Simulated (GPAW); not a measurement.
Crystal: SrFeO3.

```
Sr Fe O
1.0
     3.82881    0.00000    0.00000
     0.00000    3.82881    0.00000
     0.00000    0.00000    3.82881
Sr Fe O
1 1 3
Direct
  0.00000 0.00000 0.00000
  0.50000 0.50000 0.50000
  0.50000 0.50000 0.00000
  0.50000 0.00000 0.50000
  0.00000 0.50000 0.50000
```

The cell is a database's computed one.

Base run:

| Item | Value |
| --- | --- |
| Program | GPAW 26.7.0 |
| Functional | revPBE |
| Potentials or basis | the program's PAW data sets (release 1.2.1) made for this functional |
| Cutoff | 800 eV |
| Basis | pw |
| k mesh | 5 × 5 × 5 |
| Occupations | fermi-dirac, width 0.05 eV |
| Spin | collinear spin, ferromagnetic start |
| Starting moments | [0.0, 3.0, 0.0, 0.0, 0.0] μB |

Its results: pressure 6.4 GPa; net moment 3.10 μB per cell; site moments Sr +0.01; Fe +2.63; O +0.08 μB.

Problem. The run is repeated on the same cell with these changes: functional from revPBE to LDA. What comes out?

Solution. Pressure -11.8 GPa; net moment 3.09 μB per cell; site moments Sr +0.01; Fe +2.54; O +0.10 μB.

LDA binds more tightly than revPBE, so the same cell stands under less pressure.

Caveats: a cell with one magnetic atom can't hold antiferromagnetic order, which such compounds often take.

Wall times with 5 atoms in the input: LDA band structure, 2.3 min; revPBE band structure, 2.4 min. They ran on one thread of Arm Neoverse V2. The times give a sense of scale, and aren't a controlled comparison. The hosts were shared with other jobs, which can slow a run.
